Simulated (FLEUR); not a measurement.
YSe:

```
CELL_PARAMETERS angstrom
0.00000 2.85150 2.85150
2.85150 0.00000 2.85150
2.85150 2.85150 0.00000
ATOMIC_POSITIONS crystal
Y 0.50000 0.50000 0.50000
Se 0.00000 0.00000 0.00000
```

```yaml
Program: FLEUR MaX-R8.1 (later development tree)
Task: single point
Functional: PBE
Potentials_or_basis: all-electron
Basis: FLAPW
Kmax: 3.8 1/bohr
k_mesh: 8 × 8 × 8
Occupations: fermi-dirac, width 0.05 eV
Spin: no spin polarisation
Gmax: 11.8 1/bohr
Muffin-tin_radii: Y 2.62, Se 2.22 bohr
lmax: Y 11, Se 9
Local_orbitals_a_species: Y 5, Se 4
Max_iterations: 60
Mixing_factor: 0.05
Mixer: Anderson
Mixer_history: 15
Density_convergence: 1e-05 me/bohr^3
```

On this cell: largest force zero by symmetry; band gap on the k mesh none (metal or under the smearing width).

The same run follows on a disturbed copy (atoms moved at random, drawn with an rms of 0.05 Å):

```
Y Se
1.0
     0.00000    2.85150    2.85150
     2.85150    0.00000    2.85150
     2.85150    2.85150    0.00000
Y Se
1 1
Cartesian
  2.8639 2.8707 2.8731
  0.0629 0.0015 0.0346
```

Task: What does the disturbed cell give?

Result: The energy (extrapolated to zero smearing) moves by +5.4 meV/atom; largest force 0.389 eV/Å; band gap on the k mesh none (metal or under the smearing width).

Forces on the atoms (eV/Å):
```
Y    0.357 -0.124  0.091
Se  -0.357  0.124 -0.091
```

Cost: of two timed runs behind this (PBE single point; inputs of 2 atoms), the shorter took 37 s of wall time and the longer 18 min, on one thread of Arm Neoverse V2. Launch command: `inpgen -f crystal.txt -profile fastHighL; fleur_MPI`. The hosts were shared, so the times are rough.
